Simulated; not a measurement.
## CsHgBr3: do energies and stresses tell the same story?

The calculation used DFT PBEsol, scalar-relativistic, plane waves, PAW.

Cutoff 420 eV; k points 6×6×6 on the computed 5-atom cell (Γ-centred); Gaussian smearing, width 0.10 eV; no spin polarisation.

Relaxed cell: Pm-3m, a = 5.534 Å, b = 5.534 Å, c = 5.534 Å, α = 90.00°, β = 90.00°, γ = 90.00°, 5 atoms in the primitive cell. Whether it is the stable form of this composition wasn't checked.

Energies at zero smearing and pressures from the stress tensor, at volumes with shape and atoms relaxed:
```csv
V (Å³/atom),E − E(first) (meV/atom),P (GPa)
29.828,0.00,5.12
30.844,-27.15,3.46
31.861,-44.68,2.08
32.878,-54.20,0.94
33.895,-57.06,-0.01
34.912,-54.41,-0.80
35.929,-47.21,-1.45
37.284,-31.88,-2.14
```

Check P = −dE/dV between neighbouring volumes, and get the bulk modulus from the pressures alone.

With 1 eV/Å³ = 160.2 GPa:
```tsv
middle V (Å³/atom)	−ΔE/ΔV (GPa)	mean P (GPa)
30.336	4.278	4.293
31.353	2.762	2.774
32.370	1.499	1.511
33.387	0.451	0.462
34.403	-0.418	-0.407
35.420	-1.135	-1.125
36.607	-1.811	-1.795
```

The two differ by 0.02 GPa at most. The mean of two end pressures misses the average over a step by about ΔV² P″/12, up to 0.03 GPa here; with that taken off 0.01 GPa remains. Around V = 33.895 Å³/atom, the two neighbours give B = −V ΔP/ΔV = 33.895 × 1.74 / 2.034 = 29.0 GPa, against B0 = 28.9 GPa from the Birch–Murnaghan fit of the energies.

Spin–orbit coupling is left out, which can shift energies with elements as heavy as these.

Symmetry holds off the tilts and polar distortions that many cubic perovskites undergo.

Wall times with 5 atoms in the input, where recorded: PBEsol single point (8 runs), 4.7 to 51 s each on one thread of Arm Neoverse V2; PBEsol cell relaxation, 17 s on one thread of Arm Neoverse V1. Launch command: `dft run input.yaml --threads 1 --pin off --max-ram 2560MiB --backend cpu --events-out ev --progress --plain --runs-dir out`. The times give a sense of scale, and aren't a controlled comparison. The hosts were shared, so the times are rough. The program was a development build.
